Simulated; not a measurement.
# CaMn2P2 (P-3m1): settings compared

Aim: see how the results for CaMn2P2 move with the level of theory and the settings. Levels: PBEsol+D3(BJ), PBE, PBE+D3(BJ). Tasks: relaxation of cell and atoms, single point.

All numbers are computed with an electronic-structure code; they aren't measurements. Logs are shortened: lines on timing, memory, paths and dates and some standing lists are left out, and cuts for length are marked.

**Experimental background.**

From “First-order transitions at the Neel temperatures of trigonal SrMn2P2 and CaMn2P2 single crystals containing corrugated-honeycomb Mn sublattices”, 2021, arxiv:2105.02394, for a bulk crystal of CaMn2P2: band gap 0.088 ± 0.001 eV (from transport).

The runs below are set against these values where they give the same quantity.

## (1) The structure

It takes space group P-3m1 (No. 164, trigonal). The conventional cell has a = 3.795 Å, b = 3.795 Å, c = 6.782 Å, α = 90.00°, β = 90.00°, γ = 120.00°. Mn (site symmetry 3m) has 4 P at 2.27 to 2.30 Å as nearest neighbours. Ca (site symmetry -3m) is surrounded by 6 P at 2.91 Å. Around P (site symmetry 3m) lie 4 Mn at 2.27 to 2.30 Å.

The cell is a database's computed one.

## (2) Relaxation of cell and atoms, PBEsol+D3(BJ), collinear spin, ferromagnetic start

Contents of input.yaml:

```yaml
crystal:
  lattice:
    - [3.7945547274, 0.0, 0.0]
    - [-1.8972773637, 3.28618079, 0.0]
    - [0.0, 0.0, 6.781744]
  atoms:
    - { symbol: Mn, position: [0.6666666667, 0.3333333333, 0.38335], spin: 4.0 }
    - { symbol: Mn, position: [0.3333333333, 0.6666666667, 0.61665], spin: 4.0 }
    - { symbol: Ca, position: [0.0, 0.0, 0.0] }
    - { symbol: P, position: [0.3333333333, 0.6666666667, 0.281995] }
    - { symbol: P, position: [0.6666666667, 0.3333333333, 0.718005] }
hamiltonian:
  xc: pbesol
  pseudopotentials: { kind: paw }
  dispersion: d3bj
magnetization:
  spin_polarized: true
kpoints:
  mp_grid: { grid: [8, 8, 4] }
scf:
  occupations: { method: fermi_dirac, width: 0.05 }
output:
  forces: true
  stress: true
  write_density: true
  write_potential: true
  elf: true
  volumetric_format: npy
relax:
  f_tol: 0.01
  max_steps: 40
  cell: { stress_tol: 0.05 }
```

Potentials or basis: built-in PAW.

Launch:

```
$ dft run input.yaml --threads 2 --pin off --max-ram 5632MiB --backend cpu --events-out ev --progress --plain --runs-dir out
```

The program printed:

```text
Warning: RAYON_NUM_THREADS=2 ignored (pool sized by the plan → 2); use --threads N
Engine: dft, x86_64-unknown-linux-gnu
Pseudopotentials: kind: paw
Pseudopotential: Mn, paw, valence charge 15, recommended cutoff 420 eV (normal), Mn.paw
Pseudopotential: Ca, paw, valence charge 10, recommended cutoff 420 eV (normal), Ca.paw
Pseudopotential: P, paw, valence charge 5, recommended cutoff 420 eV (normal), P.paw
Functional definition: PBEsol
  exchange = pbesol_x
  correlation = pbesol_c
Crystal: 5 atoms, lattice volume = 84.566 Å³
Basis set: ecut = 420 eV, 1643 PW (Γ), exchange–correlation on 54×54×96 points (8 copies of the dense FFT grid, shifted against one another)
Bands: 35, of which v1, the nominal top of the filled ones, is band 25 counted from 1 (24 counted from 0)
Symmetry: 12 space group operations
Space group: P-3m1 (ITA 164), of the structure as read, at distance tolerance 4.4e-5 Å
Magnetic group: BNS 164.85 (UNI 1315), of the structure as read, at distance tolerance 4.4e-5 Å
k-points: 35 of 256
Non-local potential: Mn, projectors of the file, l = 0: 3, l = 1: 2, l = 2: 3, l = 3: 1
Non-local potential: Ca, projectors of the file, l = 0: 3, l = 1: 2, l = 2: 2
Non-local potential: P, projectors of the file, l = 0: 2, l = 1: 2, l = 2: 2
PAW form: soft (Blöchl's): semilocal exchange-correlation on the pseudo side does not see the compensation charge
PAW frozen core: Mn, regenerated for the run's functional, and the local potential with it (the file was generated under x = pbe(κ = 0.804, μ = 0.2195149727645171), c = pbe(β = 0.06672455060314922))
PAW frozen core: Ca, regenerated for the run's functional, and the local potential with it (the file was generated under x = pbe(κ = 0.804, μ = 0.2195149727645171), c = pbe(β = 0.06672455060314922))
PAW frozen core: P, regenerated for the run's functional, and the local potential with it (the file was generated under x = pbe(κ = 0.804, μ = 0.2195149727645171), c = pbe(β = 0.06672455060314922))
PAW one-centre angular grid: Mn, 590 points (default); XC on 64 Gauss nodes
PAW one-centre angular grid: Ca, 110 points (default); XC on 64 Gauss nodes
PAW one-centre angular grid: P, 110 points (default); XC on 64 Gauss nodes
Initial density: superposition of atomic densities (chi_scale 0.1, normalization cell, long waves kept (reshape's long-wave potential 0.13 eV rms))
Starting moments: Σ|m| = 8 μB on 2 of 5 sites
Initial wavefunctions: pseudopotential atomic-orbital guess
Functional: x = pbesol(κ = 0.804, μ = 0.12345679012345678), c = pbesol(β = 0.046)
SCF iter   1: F=—  HF=-11015.994163 eV  |F-HF|=—  |Δ(HF+E_count)|=         —  Δρ=5.96e-2 (↑5.96e-2 ↓2.47e-2)  dr2=1.06e1  dr2_m=7.30e-1  M=6.541 μB ∫|m|=7.049 μB  β_m=0.30  ethr=3.10e-3  ⟨swp⟩=9.8  Hψ=13133  notcnv=0
Mixer restart at iter 1: flushing history
preconditioner: auto → Kerker (q_TF=auto, 2.500 Å⁻¹)  [metal: Δε(μ)=0.011 eV  Ē_g=6.818 eV  σ=0.050 eV  W_gap=0.06  n_scr=22 (ndim 8)  ℏωp=20.6 eV  f_vac=0.000  D(μ)=5.46/eV (n_scr^D=54)]
spin=Collinear: Kerker preconditioning applied to the charge; magnetization (m = ρ↑ − ρ↓) channel mixes plain (no charge-response kernel on spin).
SCF iter   2: F=—  HF=-11014.433231 eV  |F-HF|=—  |Δ(HF+E_count)|=    1.56e0  Δρ=2.77e-2 (↑2.77e-2 ↓2.41e-2)  dr2=2.84e0  dr2_m=3.45e-1  M=6.400 μB ∫|m|=6.915 μB  β_m=0.42  ethr=3.10e-3  ⟨swp⟩=3.2  Hψ=4435  notcnv=0  defer=187
SCF iter   3: F=—  HF=-11014.993728 eV  |F-HF|=—  |Δ(HF+E_count)|=   5.60e-1  Δρ=2.82e-2 (↑1.96e-2 ↓2.82e-2)  dr2=4.50e-1  dr2_m=3.93e-1  M=5.793 μB ∫|m|=6.399 μB  β_m=0.71  ethr=3.10e-3  ⟨swp⟩=2.7  Hψ=3176  notcnv=0  defer=187
SCF iter   4: F=—  HF=-11016.062741 eV  |F-HF|=—  |Δ(HF+E_count)|=    1.07e0  Δρ=2.27e-2 (↑1.64e-2 ↓2.27e-2)  dr2=2.13e-1  dr2_m=2.79e-1  M=5.089 μB ∫|m|=5.769 μB  β_m=0.85  ethr=9.00e-4  ⟨swp⟩=3.0  Hψ=3958  notcnv=0  defer=181
SCF iter   5: F=—  HF=-11016.639778 eV  |F-HF|=—  |Δ(HF+E_count)|=         —  Δρ=3.76e-2 (↑3.76e-2 ↓2.33e-2)  dr2=1.55e-1  dr2_m=7.06e-1  M=3.921 μB ∫|m|=4.503 μB  β_m=0.85  ethr=4.27e-4  ⟨swp⟩=3.1  Hψ=4504  notcnv=0  defer=192
Mixer restart at iter 5: flushing history
SCF iter   6: F=—  HF=-11016.555938 eV  |F-HF|=—  |Δ(HF+E_count)|=   8.38e-2  Δρ=1.30e-2 (↑1.04e-2 ↓1.30e-2)  dr2=4.09e-1  dr2_m=1.85e-3  M=4.019 μB ∫|m|=4.544 μB  β_m=0.81  ethr=3.09e-4  ⟨swp⟩=3.8  Hψ=5522  notcnv=0  defer=188
SCF iter   7: F=—  HF=-11016.566354 eV  |F-HF|=—  |Δ(HF+E_count)|=   1.04e-2  Δρ=1.66e-2 (↑1.66e-2 ↓3.41e-3)  dr2=1.25e-1  dr2_m=6.61e-2  M=3.707 μB ∫|m|=4.216 μB  β_m=0.75  ethr=3.09e-4  ⟨swp⟩=3.9  Hψ=5790  notcnv=0  defer=176
SCF iter   8: F=—  HF=-11016.520800 eV  |F-HF|=—  |Δ(HF+E_count)|=   4.56e-2  Δρ=3.14e-3 (↑3.14e-3 ↓1.31e-3)  dr2=2.98e-3  dr2_m=3.33e-3  M=3.742 μB ∫|m|=4.240 μB  β_m=0.87  ethr=2.51e-4  ⟨swp⟩=3.1  Hψ=4337  notcnv=0  defer=170
SCF iter   9: F=—  HF=-11016.519790 eV  |F-HF|=—  |Δ(HF+E_count)|=   1.01e-3  Δρ=8.99e-4 (↑8.99e-4 ↓3.74e-4)  dr2=1.07e-3  dr2_m=6.36e-5  M=3.729 μB ∫|m|=4.222 μB  β_m=0.94  ethr=5.95e-6  ⟨swp⟩=2.1  Hψ=4013  notcnv=0  defer=170
SCF iter  10: F=—  HF=-11016.519926 eV  |F-HF|=—  |Δ(HF+E_count)|=   1.35e-4  Δρ=2.97e-4 (↑2.97e-4 ↓7.09e-5)  dr2=1.03e-4  dr2_m=1.43e-5  M=3.736 μB ∫|m|=4.228 μB  β_m=0.97  ethr=2.15e-6  ⟨swp⟩=2.0  Hψ=2995  notcnv=0  defer=170
[... 94 lines left out ...]
SCF iter   3: F=—  HF=-11016.708473 eV  |F-HF|=—  |Δ(HF+E_count)|=   6.10e-7  Δρ=7.71e-6 (↑2.31e-6 ↓7.71e-6)  dr2=8.43e-8  dr2_m=7.12e-9  M=3.263 μB ∫|m|=3.656 μB  β_m=0.82  ethr=2.94e-10  ⟨swp⟩=2.1  Hψ=3248  notcnv=0
SCF iter   4: F=—  HF=-11016.708473 eV  |F-HF|=—  |Δ(HF+E_count)|=   1.25e-7  Δρ=6.77e-6 (↑6.77e-6 ↓5.97e-6)  dr2=2.97e-8  dr2_m=2.69e-8  M=3.263 μB ∫|m|=3.656 μB  β_m=0.91  ethr=1.69e-10  ⟨swp⟩=2.0  Hψ=4011  notcnv=0
SCF iter   5: F=—  HF=-11016.708473 eV  |F-HF|=—  |Δ(HF+E_count)|=   4.14e-8  Δρ=4.04e-6 (↑2.75e-6 ↓4.04e-6)  dr2=1.78e-8  dr2_m=7.61e-9  M=3.262 μB ∫|m|=3.655 μB  β_m=0.96  ethr=5.93e-11  ⟨swp⟩=2.0  Hψ=3179  notcnv=0
SCF iter   6: F=—  HF=-11016.708473 eV  |F-HF|=—  |Δ(HF+E_count)|=  6.38e-10  Δρ=2.64e-6 (↑2.64e-6 ↓1.37e-6)  dr2=1.17e-8  dr2_m=3.37e-10  M=3.262 μB ∫|m|=3.655 μB  β_m=0.94  ethr=3.57e-11  ⟨swp⟩=2.6  Hψ=4459  notcnv=0
SCF iter   7: F=—  HF=-11016.708473 eV  |F-HF|=—  |Δ(HF+E_count)|=   5.82e-9  Δρ=7.51e-7 (↑7.51e-7 ↓5.43e-7)  dr2=1.56e-9  dr2_m=1.02e-11  M=3.262 μB ∫|m|=3.655 μB  β_m=0.97  ethr=2.33e-11  ⟨swp⟩=2.0  Hψ=3215  notcnv=0
SCF iter   8: F=—  HF=-11016.708473 eV  |F-HF|=—  |Δ(HF+E_count)|=   1.86e-9  Δρ=1.91e-7 (↑1.61e-7 ↓1.91e-7)  dr2=1.32e-10  dr2_m=5.47e-13  M=3.262 μB ∫|m|=3.655 μB  β_m=0.95  ethr=3.11e-12  ⟨swp⟩=2.0  Hψ=3268  notcnv=0
SCF iter   9: F=—  HF=-11016.708473 eV  |F-HF|=—  |Δ(HF+E_count)|=  9.64e-11  Δρ=4.55e-8 (↑1.07e-8 ↓4.55e-8)  dr2=2.47e-12  dr2_m=2.93e-13  M=3.262 μB ∫|m|=3.655 μB  β_m=0.97  ethr=1.00e-12  ⟨swp⟩=2.0  Hψ=2990  notcnv=0
SCF iter  10: F=-11016.708473 eV  HF=-11016.708473 eV  |F-HF|=7.28e-12  |Δ(HF+E_count)|=  1.82e-12  Δρ=5.04e-8 (↑3.50e-8 ↓5.04e-8)  dr2=9.31e-12  dr2_m=6.18e-14  M=3.262 μB ∫|m|=3.655 μB  ethr=1.00e-12  ⟨swp⟩=5.5  Hψ=11134  notcnv=0
SCF 7 converged in 10 iterations: F = -11016.708473 eV  dr2 = 9.31e-12
relax step   7: F+E_penalty+E_count = -11016.70847302 eV  Δ(F+E_penalty+E_count) = +8.264e-4 eV  max|allowed force component| = 5.621e-4 eV/Å  Δτ_max = 0.0000 Å  P = -0.010 GPa  Ω = 77.785 Å³  stress off target by 1.01e-2 GPa  SCF on the basis re-selected at this cell (its energy is not comparable with the rows above)  (10 SCF iters)
basis re-selected at this cell: Δ(F+E_penalty+E_count) = +8.264e-4 eV, ΔP = -0.010 GPa vs the last step (what re-selecting the basis moved, of the pressure what is left beyond the Pulay correction that the steps carried, after the strain that the cell walked since its last selection, with what the two solves' SCF thresholds leave and, on support functions, any second-order correction that the steps lacked; it is no measure of the basis error at this ecutwfc). The dense FFT grid was sized anew with the basis: this SCF ran on 25×25×45 points, the steps before it on 27×27×48, so part of this shift can come from that change (see relax.cell in the input reference). This SCF's stress stands 1.01e-2 GPa from its target on what of the cell is left free (relax.cell.stress_tol is 5.00e-2 GPa) and its largest allowed force component is 5.62e-4 eV/Å (relax.f_tol is 1.00e-2 eV/Å): within both
SCF converged after 10 iterations
Magnetization: 3.2624 μB (26.6312 up, 23.3688 down)
Absolute magnetization: 3.6576 μB (∫|ρ↑−ρ↓|, with the PAW one-centre terms)
Spin contamination: 0.0914 ħ² per cell (⟨S²⟩ above its minimum at these occupations)
Per-site moments (μB) at R_I (Å): [(1.5475233879820443, 0.915836290048877), (1.5475233879820443, 0.915836290048877), (-0.0018167663036629416, 1.1645433446157203), (-0.05706285162801266, 0.915836290048877), (-0.05706285162801258, 0.915836290048877)]
Free energy (F): -11016.708473 eV
Harris-Foulkes:  -11016.708473 eV  (|F-HF|=7.28e-12)
Internal energy: -11016.680249 eV  (E = F + TS)
E sigma→0 (E₀):  -11016.694361 eV
Entropy (-TS):   -0.028224 eV (-5.645 meV/atom)
Fermi energy:    12.115526 eV
--- Per-component energies (eV) ---
  E_band       = -592.030407
  E_kinetic    = 1047.835066
  E_local      = -5998.361829  (includes V_loc(G=0)·N_el)
  E_nonlocal   = 616.108079
  E_hartree    = 2504.538328
  E_xc         = -491.341228
  E_vxc        = -592.161995  (∫ρ·V_xc dr)
  E_paw        = -4485.064056  (= ΣΔE_a)
  E_vpaw       = -674.526092  (= ΣTr[D̂ρ^β])
  E_aug_tail   = -0.000020  (compensation charges beyond the density's cutoff)
  E_ewald      = -4209.127519
  E_disp       = -1.817356  (pairwise vdW)
  E_core_change = 0.550287  (= ΣΔE_core)
  E_smearing   = -0.028224  (= −TS)
  E_closure    = -0.000000  (closes the sum)
  Σ components = -11016.708473   (vs F -11016.708473, Δ=0.00e0)
--- Forces (eV/Å), atoms counted from 1 ---
  atom   1  Mn     0.00000000     0.00000000    -0.00003816
  atom   2  Mn     0.00000000     0.00000000     0.00003816
  atom   3  Ca    -0.00000000     0.00000000     0.00000000
  atom   4  P     -0.00000000     0.00000000     0.00056210
  atom   5  P     -0.00000000    -0.00000000    -0.00056210
  max |Σ_I F_I| component: 9.25e-18 eV/Å
--- Stress (GPa, compression-positive) ---
       -0.009595      -0.000000      -0.000000
       -0.000000      -0.009595       0.000000
       -0.000000       0.000000      -0.010144
  P = ⅓ Tr σ = -0.0098 GPa (-0.098 kbar)
--- Band table (eV; the first three rows and the last of 70) ---
  k-point 0 ↑: bands = ["-67.5532", "-67.5149", "-36.5780", "-36.5780", "-36.4875", "-36.4875", "-36.2962", "-36.2022", "-27.7848", "-9.0499", "-8.8634", "-8.8634", "-0.3050", "1.2377", "6.6419", "7.8512", "7.8512", "8.0630", "8.2154", "8.2154", "10.1316", "10.1316", "11.0680", "11.4783", "11.4783", "13.7443", "13.7443", "14.1892", "14.8691", "15.2931", "15.2931", "15.8933", "15.8933", "16.4747", "16.9547"]
  k-point 1 ↑: bands = ["-67.5532", "-67.5149", "-36.5780", "-36.5780", "-36.4875", "-36.4875", "-36.2962", "-36.2023", "-27.7848", "-9.0514", "-8.8634", "-8.8634", "-0.1660", "1.0272", "6.7520", "7.8055", "7.8055", "8.1577", "8.2614", "8.2614", "10.1891", "10.1891", "11.0655", "11.4200", "11.4200", "13.2460", "13.7573", "13.7573", "14.9390", "14.9390", "15.7400", "16.0841", "16.0841", "17.0537", "17.2100"]
  k-point 2 ↑: bands = ["-67.5531", "-67.5149", "-36.5780", "-36.5780", "-36.4875", "-36.4875", "-36.2962", "-36.2023", "-27.7848", "-9.0529", "-8.8634", "-8.8634", "0.0403", "0.7531", "6.8531", "7.7677", "7.7677", "8.2691", "8.2998", "8.2998", "10.2504", "10.2504", "11.0707", "11.3600", "11.3600", "12.7172", "13.7697", "13.7697", "14.7055", "14.7055", "16.1529", "16.1529", "16.2984", "16.6793", "18.1571"]
  k-point 34 ↓: bands = ["-65.7595", "-65.7539", "-34.7789", "-34.7736", "-34.7709", "-34.6393", "-34.6319", "-34.6297", "-27.7589", "-9.0819", "-9.0069", "-8.9766", "1.5380", "1.7582", "7.1048", "7.2348", "8.1155", "8.1670", "9.1659", "9.1829", "10.5278", "11.0147", "11.3932", "11.5493", "12.1586", "12.7906", "12.9479", "13.5784", "13.9540", "14.7812", "15.9841", "16.5422", "17.4547", "18.0606", "18.9738"]
--- Relaxed structure (6 steps of the walk, 6 accepted, 1 SCFs on fresh bases) ---
  F+E_penalty+E_count = -11016.70847302 eV   max|allowed force component| = 5.621e-4 eV/Å   (the final SCF, on the basis selected at the relaxed cell)
  cell:  # Å, volume = 77.7850 Å³
    - [3.690073742074502, 1.9979502236132524e-32, -2.6701779979152084e-17]
    - [-1.845036871037251, 3.1956976024744255, 1.335088998957605e-17]
    - [-4.772223598588777e-17, -5.5886702134571066e-33, 6.596220051425487]
  atoms:
    - { symbol: Mn, position: [0.6666666666666666, 0.33333333333333326, 0.3825915074630235] }
    - { symbol: Mn, position: [0.33333333333333326, 0.6666666666666665, 0.6174084925369764] }
    - { symbol: Ca, position: [9.286309946487315e-36, -5.079267976431098e-35, 5.11586245655043e-19] }
    - { symbol: P, position: [0.33333333333333326, 0.6666666666666665, 0.2808203904591089] }
    - { symbol: P, position: [0.6666666666666666, 0.33333333333333326, 0.719179609540891] }
```

It took 3.2 min on 2 threads of Intel Xeon at 2.50GHz (Skylake/Cascade Lake), shared host; peak memory 0.53 GiB.

What came out:

| Property | Result |
| --- | --- |
| Free energy | -11016.7085 eV |
| Relaxed volume | 15.56 Å³/atom |
| Relaxed cell | a = 3.690 Å, b = 3.690 Å, c = 6.596 Å, α = 90.00°, β = 90.00°, γ = 120.00° |
| Space group after relaxing (to 0.05 Å) | P-3m1 (No. 164) |
| Energy gained by relaxing | 37.7 meV/atom |
| Ionic steps | 7 |
| Pressure after relaxing | 0.0 GPa |
| Band gap on the k mesh | none (metal or under the smearing width) |
| Net moment | 3.26 μB per cell |
| Absolute moment | 3.66 μB per cell |
| Site moments | Mn +1.55; Ca -0.00; P -0.06 μB |

Step by step:
```csv
step,energy change (eV),largest force (eV/Å),volume (Å³)
1,0.0000,0.3157,84.57
2,-0.1450,0.5818,77.67
3,-0.1864,0.1505,77.80
4,-0.1890,0.0400,77.86
5,-0.1894,0.0150,77.80
6,-0.1894,0.0005,77.79
7,-0.1886,0.0006,77.79
```

Final structure:
```
CELL_PARAMETERS angstrom
3.69007 0.00000 0.00000
-1.84504 3.19570 0.00000
0.00000 0.00000 6.59622
ATOMIC_POSITIONS crystal
Mn 0.66667 0.33333 0.38259
Mn 0.33333 0.66667 0.61741
Ca 0.00000 0.00000 0.00000
P 0.33333 0.66667 0.28082
P 0.66667 0.33333 0.71918
```

Levels at points of the mesh, in eV from the Fermi level:
Spin up:
| k point | band 23 | band 24 | band 25 | band 26 | band 27 | band 28 | band 29 | band 30 | band 31 | band 32 |
| --- | --- | --- | --- | --- | --- | --- | --- | --- | --- | --- |
| (0.00, 0.00, 0.00) | -1.05 | -0.64 | -0.64 | 1.63 | 1.63 | 2.07 | 2.75 | 3.18 | 3.18 | 3.78 |
| (0.00, 0.00, -0.50) | -1.04 | -0.76 | -0.76 | 0.60 | 1.65 | 1.65 | 2.59 | 2.59 | 4.04 | 4.04 |
| (0.00, -0.50, 0.00) | -1.86 | -1.33 | -0.82 | -0.77 | -0.70 | -0.65 | 0.40 | 1.78 | 3.54 | 5.25 |
| (0.00, -0.50, -0.50) | -1.84 | -1.54 | -0.88 | -0.86 | -0.73 | -0.31 | 1.24 | 2.28 | 2.52 | 4.71 |
Spin down:
```csv
k point,band 21,band 22,band 23,band 24,band 25,band 26
"(0.00, 0.00, 0.00)",-0.96,-0.96,0.39,0.68,0.68,2.24
"(0.00, 0.00, -0.50)",-0.76,-0.76,0.46,0.46,0.49,1.15
"(0.00, -0.50, 0.00)",-1.48,-1.23,-0.60,0.01,0.14,0.50
"(0.00, -0.50, -0.50)",-1.31,-1.16,-0.65,-0.44,0.38,0.48
```

Caveat: the plane-wave basis is chosen anew once the cell has moved, so the energies of steps on either side of that aren't comparable; only a ferromagnetic start was run, and an antiferromagnetic order may lie lower in energy; pairwise dispersion overbinds metals, which lowers pressure and volume; the PAW data sets come from PBE, with cores solved anew for the run's functional, which leaves a small shift of forces and pressure.

(Continued in part 2 of 2.)
